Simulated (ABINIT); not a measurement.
# PrIn (Pm-3m) in ABINIT: reference runs, part 2 of 2

ABINIT 10.8.3 (patched build).

**3. Single point, PBE, collinear spin, ferromagnetic start**

The input, run.py:

```python
import json, os
import numpy as np
from ase.units import GPa
from ase.calculators.abinit import Abinit, AbinitProfile
from ase.io import read

atoms = read('PrIn.cif')
atoms.set_initial_magnetic_moments([2.0, 0.0])

profile = AbinitProfile(command='abinit', pp_paths=[os.path.abspath('pseudos')])
params = dict(
    pps='pawxml', xc='PBE',
    ecut=598.6505,
    pawecutdg=1197.301,
    kptopt=1,
    ngkpt=[7, 7, 7],
    nshiftk=1,
    shiftk=[0.0, 0.0, 0.0],
    ixc=11,
    nband=21,
    occopt=3,
    tsmear=0.05,
    nstep=100,
    tolvrs=1e-09,
    prtwf=0,
    prtden=0,
)

atoms.calc = Abinit(profile=profile, directory='run', **params)
energy = atoms.get_potential_energy()
forces = atoms.get_forces()
stress = atoms.get_stress()
print(f'energy {energy:.6f} eV')
print('forces (eV/A)')
print(np.round(forces, 5))
print('stress (GPa, Voigt, tension positive)', np.round(stress / GPa, 4))
json.dump(dict(energy=energy, forces=forces.tolist(), stress=stress.tolist(), cell=atoms.cell.tolist(), frac=atoms.get_scaled_positions(wrap=False).tolist()), open('results.json', 'w'))
```

The input, PrIn.cif:

```cif
data_PrIn
_cell_length_a 3.89873027
_cell_length_b 3.89873027
_cell_length_c 3.89873027
_cell_angle_alpha 90.00000000
_cell_angle_beta 90.00000000
_cell_angle_gamma 90.00000000
_space_group_name_H-M_alt 'P1'
_space_group_name_Hall 'P 1'
_space_group_IT_number 1
loop_
_space_group_symop_operation_xyz
'x,y,z'
loop_
_atom_site_label
_atom_site_type_symbol
_atom_site_symmetry_multiplicity
_atom_site_Wyckoff_symbol
_atom_site_fract_x
_atom_site_fract_y
_atom_site_fract_z
_atom_site_occupancy
Pr1 Pr 1 a 0.5000000000 0.5000000000 0.5000000000 1
In1 In 1 a 0.0000000000 0.0000000000 0.0000000000 1
```

Potentials or basis: JTH PAW PBE v2.0.

Command:

```console
python run.py
```

Log:

```text
energy -2881.611190 eV
forces (eV/A)
[[-0. -0. -0.]
 [-0. -0. -0.]]
stress (GPa, Voigt, tension positive) [0.1591 0.1591 0.1591 0.     0.     0.    ]
```

abinit.in:

```text
spinat
0.00000000000000 0.00000000000000 2.00000000000000
0.00000000000000 0.00000000000000 0.00000000000000
ecut 598.6505 eV
ixc 11
kptopt 1
natom 2
nband 21
ngkpt
7 7 7
nshiftk 1
nsppol 2
nstep 100
occopt 3
pawecutdg 1197.301 eV
prtden 0
prtwf 0
shiftk
0.0 0.0 0.0
tolvrs 1e-09
tsmear 0.05 eV
#Definition of the unit cell
acell
1.00000000000000 1.00000000000000 1.00000000000000 Angstrom
rprim
3.89873027000000 0.00000000000000 0.00000000000000
0.00000000000000 3.89873027000000 0.00000000000000
0.00000000000000 0.00000000000000 3.89873027000000
chkprim 0 # Allow non-primitive cells
#Definition of the atom types
ntypat 2
znucl 49 59
#Enumerate different atomic species
typat
 2 1
pseudos "./pseudos/In.GGA_PBE-JTH.xml,
./pseudos/Pr.GGA_PBE-JTH.xml"
#Definition of the atoms
xcart
3.68376622440513 3.68376622440513 3.68376622440513
0.00000000000000 0.00000000000000 0.00000000000000
chkexit 1 # abinit.exit file in the running directory terminates after the current SCF
```

abinit.abo:

```text
.Version 10.8.3 of ABINIT
 Symmetries : space group Pm -3 m (#221); Bravais cP (primitive cubic)
================================================================================
 Values of the parameters that define the memory need of the present run
     intxc =       0    ionmov =       0      iscf =      17    lmnmax =      32
     lnmax =       8     mgfft =      32  mpssoang =       4    mqgrid =    3001
     natom =       2  nloc_mem =       2    nspden =       2   nspinor =       1
    nsppol =       2      nsym =      48    n1xccc =       1    ntypat =       2
    occopt =       3   xclevel =       2
       mpw =        1987          nfft =       32768          nkpt =          20
 PAW method is used; the additional fine FFT grid is defined by:
   mgfftf=        45    nfftf =     91125
================================================================================
================================================================================

--------------------------------------------------------------------------------
------------- Echo of variables that govern the present computation ------------
--------------------------------------------------------------------------------
 -outvars: echo values of preprocessed input variables --------
            acell      1.8897261259E+00  1.8897261259E+00  1.8897261259E+00 Bohr
              amu      1.14820000E+02  1.40907650E+02
          chkexit           1
          chkprim           0
             ecut      2.20000001E+01 Hartree
              ixc          11
         kptrlatt        7    0    0      0    7    0      0    0    7
          kptrlen      5.15727271E+01
            natom           2
            nband          21
            ngfft          32      32      32
          ngfftdg          45      45      45
             nkpt          20
           nspden           2
           nsppol           2
            nstep         100
             nsym          48
           ntypat           2
           occopt           3
        pawecutdg      4.40000002E+01 Hartree
         pawxcdev           0
           prtden           0
            prtwf           0
            rprim      3.8987302700E+00  0.0000000000E+00  0.0000000000E+00
                       0.0000000000E+00  3.8987302700E+00  0.0000000000E+00
                       0.0000000000E+00  0.0000000000E+00  3.8987302700E+00
          spgroup         221
           spinat      0.0000000000E+00  0.0000000000E+00  2.0000000000E+00
                       0.0000000000E+00  0.0000000000E+00  0.0000000000E+00
           tolvrs      1.00000000E-09
           tsmear      1.83746611E-03 Hartree
            typat      2  1
           useylm           1
           xangst      1.9493651349E+00  1.9493651349E+00  1.9493651349E+00
                      -7.3090377461E-11 -7.3090377461E-11 -7.3090377461E-11
            xcart      3.6837662244E+00  3.6837662244E+00  3.6837662244E+00
                      -1.3812079584E-10 -1.3812079584E-10 -1.3812079584E-10
[... 174 lines left out ...]
              =  1.000000000000  1.000000000000  1.000000000000 angstroms
 Fermi (or HOMO) energy (hartree) =   0.19050   Average Vxc (hartree)=  -0.37274
 Magnetization (Bohr magneton)=  2.68509878E+00
 Total spin up =  1.43425494E+01   Total spin down =  1.16574506E+01
 Eigenvalues (hartree) for nkpt=  20  k points, SPIN UP:
 kpt#   1, nband= 21, wtk=  0.00292, kpt=  0.0000  0.0000  0.0000 (reduced coord)
  -1.13859   -0.47207   -0.47207   -0.47207   -0.33111   -0.33111   -0.32911   -0.32911
  -0.32911   -0.07494    0.17147    0.17147    0.18589    0.18921    0.18921    0.18921
   0.21118    0.21118    0.21118    0.32164    0.32165
      occupation numbers for kpt#   1
   1.00000    1.00000    1.00000    1.00000    1.00000    1.00000    1.00000    1.00000
   1.00000    1.00000    0.99997    0.99997    0.92462    0.66847    0.66847    0.66847
   0.00001    0.00001    0.00001    0.00000    0.00000
 prteigrs : prtvol=0 or 1, do not print more k-points.

 Eigenvalues (hartree) for nkpt=  20  k points, SPIN DOWN:
 kpt#   1, nband= 21, wtk=  0.00292, kpt=  0.0000  0.0000  0.0000 (reduced coord)
  -1.09861   -0.43945   -0.43945   -0.43945   -0.33086   -0.33086   -0.32887   -0.32887
  -0.32887   -0.06764    0.19515    0.19515    0.24315    0.24315    0.24315    0.24445
   0.24445    0.24445    0.27188    0.33759    0.33759
      occupation numbers for kpt#   1
   1.00000    1.00000    1.00000    1.00000    1.00000    1.00000    1.00000    1.00000
   1.00000    1.00000    0.07342    0.07342    0.00000    0.00000    0.00000    0.00000
   0.00000    0.00000    0.00000    0.00000    0.00000
 prteigrs : prtvol=0 or 1, do not print more k-points.

--- !EnergyTerms
iteration_state     : {dtset: 1, }
comment             : Components of total free energy in Hartree
kinetic             :  2.48366985104832E+01
hartree             :  2.75690208967721E+01
xc                  : -1.41190178233014E+01
Ewald energy        : -8.34784858047316E+01
psp_core            :  5.71993833429139E+00
local_psp           : -7.65400209426832E+01
PAW spherical_terms :  1.01184853929698E+01
internal            : -1.05893381436200E+02
'-kT*entropy'       : -3.87656219446187E-03
total_energy        : -1.05897257998394E+02
total_energy_eV     : -2.88161118978460E+03
...

--- !EnergyTermsDC
iteration_state     : {dtset: 1, }
comment             : '"Double-counting" decomposition of free energy'
band_energy         : -7.33222872746623E+00
Ewald energy        : -8.34784858047316E+01
psp_core            :  5.71993833429139E+00
xc_dc               : -2.89951460488517E+01
PAW spherical_terms :  8.19253984206405E+00
internal            : -1.05893382404694E+02
'-kT*entropy'       : -3.87656219446187E-03
total_energy_dc     : -1.05897258966889E+02
total_energy_dc_eV  : -2.88161121613868E+03
...

--- !EnergyTermsWithPAWCore
iteration_state     : {dtset: 1, }
comment             : 'Components of total free energy, including PAW core contributions'
Total energy        : -1.51192855712792E+04
Total energy DC     : -1.51192855722476E+04
Total energy (eV)   : -4.11416719443365E+05
Total energy DC (eV): -4.11416719469719E+05
...

 Cartesian components of stress tensor (hartree/bohr^3)
  sigma(1 1)=  5.40868217E-06  sigma(3 2)=  0.00000000E+00
  sigma(2 2)=  5.40868217E-06  sigma(3 1)=  0.00000000E+00
  sigma(3 3)=  5.40868217E-06  sigma(2 1)=  0.00000000E+00

-Cartesian components of stress tensor (GPa)         [Pressure= -1.5913E-01 GPa]
- sigma(1 1)=  1.59128923E-01  sigma(3 2)=  0.00000000E+00
- sigma(2 2)=  1.59128923E-01  sigma(3 1)=  0.00000000E+00
- sigma(3 3)=  1.59128923E-01  sigma(2 1)=  0.00000000E+00

== END DATASET(S) ==============================================================
================================================================================

 -outvars: echo values of variables after computation  --------
            acell      1.8897261259E+00  1.8897261259E+00  1.8897261259E+00 Bohr
           etotal     -1.0589725897E+02
            fcart     -0.0000000000E+00 -0.0000000000E+00 -0.0000000000E+00
                      -0.0000000000E+00 -0.0000000000E+00 -0.0000000000E+00
            rprim      3.8987302700E+00  0.0000000000E+00  0.0000000000E+00
                       0.0000000000E+00  3.8987302700E+00  0.0000000000E+00
                       0.0000000000E+00  0.0000000000E+00  3.8987302700E+00
           strten      5.4086821681E-06  5.4086821681E-06  5.4086821681E-06
                       0.0000000000E+00  0.0000000000E+00  0.0000000000E+00
           xangst      1.9493651349E+00  1.9493651349E+00  1.9493651349E+00
                      -7.3090377461E-11 -7.3090377461E-11 -7.3090377461E-11
             xred      4.9999999998E-01  4.9999999998E-01  4.9999999998E-01
                      -1.8747225994E-11 -1.8747225994E-11 -1.8747225994E-11
 Calculation completed.
```

It took 89 s on 1 thread of Intel Xeon 6975P-C (Granite Rapids), shared host; peak memory 0.2 GiB.

What came out:

- Free energy: -2881.6112 eV
- Pressure: -0.2 GPa
- Band gap on the k mesh: none (metal or under the smearing width)
- Net moment: 2.69 μB per cell
- Site moments: Pr +2.27; In +0.02 μB
- Valence electrons inside the program's atomic spheres: Pr 10.15; In 11.22

Levels at points of the mesh, in eV from the Fermi level:
Spin up:
```csv
k point,band 10,band 11,band 12,band 13,band 14,band 15,band 16,band 17,band 18,band 19
"(0.00, 0.00, 0.00)",-7.22,-0.52,-0.52,-0.13,-0.04,-0.04,-0.04,0.56,0.56,0.56
```
Spin down:
```tsv
k point	band 10	band 11	band 12	band 13	band 14	band 15
(0.00, 0.00, 0.00)	-7.02	0.13	0.13	1.43	1.43	1.43
```

Caveat: the magnetic or orbital state may not be the lowest; spin-orbit coupling is left out, which moves the levels of the heavy elements; without U or exact exchange the f levels are misplaced, which can close gaps and shift moments and volumes.
